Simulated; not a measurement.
# Na₂MgAlF₇ — quadrupolar parameters

The cell is a computed structure from the Materials Project (it need not be an observed phase), atoms as given.

```
Na Mg Al F
1.0
    -5.06977    3.72362    3.57955
     5.06977   -3.72362    3.57955
     5.06977    3.72362   -3.57955
Na Mg Al F
4 2 2 14
Direct
  0.11303 0.58592 0.02711
  0.55881 0.08592 0.97289
  0.07985 0.07985 0.00000
  0.07985 0.57985 0.50000
  0.08843 0.09029 0.49814
  0.59215 0.59029 0.50186
  0.59020 0.59020 0.00000
  0.59020 0.09020 0.50000
  0.47488 0.79270 0.45626
  0.33644 0.01862 0.54374
  0.33644 0.29270 0.81782
  0.47488 0.51862 0.18218
  0.84512 0.16264 0.45950
  0.70313 0.38562 0.54050
  0.70313 0.66264 0.81751
  0.84512 0.88562 0.18249
  0.95358 0.84102 0.61256
  0.22845 0.34102 0.38744
  0.36943 0.67531 0.86650
  0.80881 0.50293 0.13350
  0.80881 0.17531 0.80588
  0.36943 0.00293 0.19412
```

Sites (sets of like atoms) are named by element and the number of their first atom in this list.

Computed with an electronic-structure code: DFT, PBE, plane waves and PAW, scalar-relativistic, 420 eV cutoff, Γ-centred 5×5×5 k-points, Fermi–Dirac smearing 0.02 eV.

C_Q = eQV_zz/h, which is 24.18 MHz for Q = 1 b and V_zz = 10²¹ V/m²; η = (V_xx − V_yy)/V_zz. Directions are in the Cartesian axes of the cell vectors above, for the atom listed; none is given where the gradient is under 0.02 or η is above 0.95.

**Question.** Give the quadrupolar parameters of the distinct sites.

**Answer.** 

```tsv
site	first atom	first shell	V_zz (10²¹ V/m²)	η	direction of V_zz (x, y, z)
Na1	1	6 F at 2.46–2.63 Å; also 2 F at 2.98 Å	0.94	0.09	0.00 0.93 -0.37
Na3	3	8 F at 2.26–2.73 Å	-1.21	0.34	-0.32 0.95 0.00
Mg	5	6 F at 1.98–2.00 Å	-0.77	0.03	0.00 -0.61 0.79
Al	7	6 F at 1.81–1.85 Å	0.43	0.27	0.21 0.98 0.00
F9	9	1 Al at 1.82 Å, 1 Mg at 2.00 Å, angle 143°; also 2 Na at 2.63–2.65 Å	7.03	0.31	0.67 -0.35 0.65
F13	13	1 Al at 1.81 Å, 1 Mg at 1.98 Å, angle 144°; also 2 Na at 2.52–2.98 Å	7.21	0.31	-0.66 0.37 0.66
F17	17	2 Mg at 1.98 Å, angle 130°; also 3 Na at 2.73–3.21 Å	2.68	0.49	0.00 0.03 1.00
F19	19	1 Al at 1.85 Å, 1 Na at 2.26 Å; also 2 Na at 2.46 Å	6.67	0.04	-0.53 0.85 -0.01
```

At F9, F13 and F19 V_zz points along the shorter of its two bonds, to Al (within 7°) in each case. At F17 V_zz runs parallel to the line that joins its two neighbours (within 2°).

Hardware: 1 thread of Arm Neoverse V2 (aarch64; 8 cores open to the job, memory cap 2.5 GiB, no GPU), a shared host with a load of 0.9 a core. Wall time 1.8 min, CPU time 1.8 min, peak memory 0.81 GiB.
